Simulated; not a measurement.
# AlP: the cost of one run

Method: DFT PBE, scalar-relativistic, plane waves, PAW.

The COD entry's cell or inner coordinates are ideal or old and differ from later refinements, so a difference from it is no clean test against experiment.

1 further run of the same task is left out (set aside as unsound or not needed).

## Step 1: The starting structure

Symmetry: F-43m, No. 216, cubic system. The conventional cell has a = 5.451 Å, b = 5.451 Å, c = 5.451 Å, α = 90.00°, β = 90.00°, γ = 90.00°. Around Al (site symmetry -43m) lie 4 P at 2.36 Å. Around P (site symmetry -43m) lie 4 Al at 2.36 Å.

Coordinates:

```
Al P
1.0
     0.00000    2.72550    2.72550
     2.72550    0.00000    2.72550
     2.72550    2.72550    0.00000
Al P
1 1
Direct
  0.00000 0.00000 0.00000
  0.75000 0.75000 0.75000
```

The structure comes from the Crystallography Open Database.

## Step 2: A change within a subgroup

What differs from the listed cell: strain xx, yy, zz, yz, xz, xy = -0.4, -0.9, -0.9, -2.0, -0.6, -0.6 %; atoms moved by 0.15 Å root mean square, at most 0.15 Å.

Contents of input.yaml:

```yaml
crystal:
  lattice:
    - [-0.03068913, 2.646978345, 2.646978345]
    - [2.69960775, -0.069854565, 2.68614378]
    - [2.69960775, 2.68614378, -0.069854565]
  atoms:
    - { symbol: Al, position: [-0.0424937905, 0.0243406037, 0.0243406037] }
    - { symbol: P, position: [0.7924937905, 0.7256593963, 0.7256593963] }
basis:
  ecutwfc: 420
kpoints:
  mp_grid: { grid: [8, 8, 8] }
hamiltonian:
  xc: pbe
scf:
  occupations: { method: gaussian, width: 0.02 }
output:
  forces: true
  stress: true
  eigenvalues: true
```

On the command line:

```bash
$ dft run input.yaml --threads 1 --pin off --max-ram 1331MiB --backend cpu --events-out ev --progress --plain --runs-dir out
```

What time and memory should one allow on 1 thread of an x86-64 CPU, shared host?

About 10 s, with a peak of 0.38 GiB.
